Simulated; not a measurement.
## TePd: the effect of functional

The system is TePd.

```
Te Pd
1.0
     4.09598    0.00000    0.00000
    -2.04799    3.54723    0.00000
     0.00000    0.00000    5.59524
Te Pd
2 2
Direct
  0.66667 0.33333 0.75000
  0.33333 0.66667 0.25000
  0.00000 0.00000 0.50000
  0.00000 0.00000 0.00000
```

The cell isn't the ideal one: volume scaled by 0.96.

Alike in all runs:

```yaml
Program: an electronic-structure code
Task: single point
Potentials_or_basis: all-electron LAPW, scalar-relativistic
Cutoff: 245 eV (chosen from the basis error)
Basis_error_allowed: 0.002 eV/atom
k_mesh: 7 × 7 × 5
Occupations: fermi-dirac, width 0.05 eV
Spin: no spin polarisation
```

| functional | pressure (GPa) |
| --- | --- |
| LDA | 1.5 |
| PBEsol | 4.4 |
| r2SCAN | ? |

Task: What does the run with functional r2SCAN give?

Result: Pressure 8.5 GPa.

Time and hardware: 3 timed runs behind this (inputs of 4 atoms) took 15 to 19 s of wall time each, on 2 threads of Arm Neoverse V1. The hosts were shared with other jobs. The program was a development build.
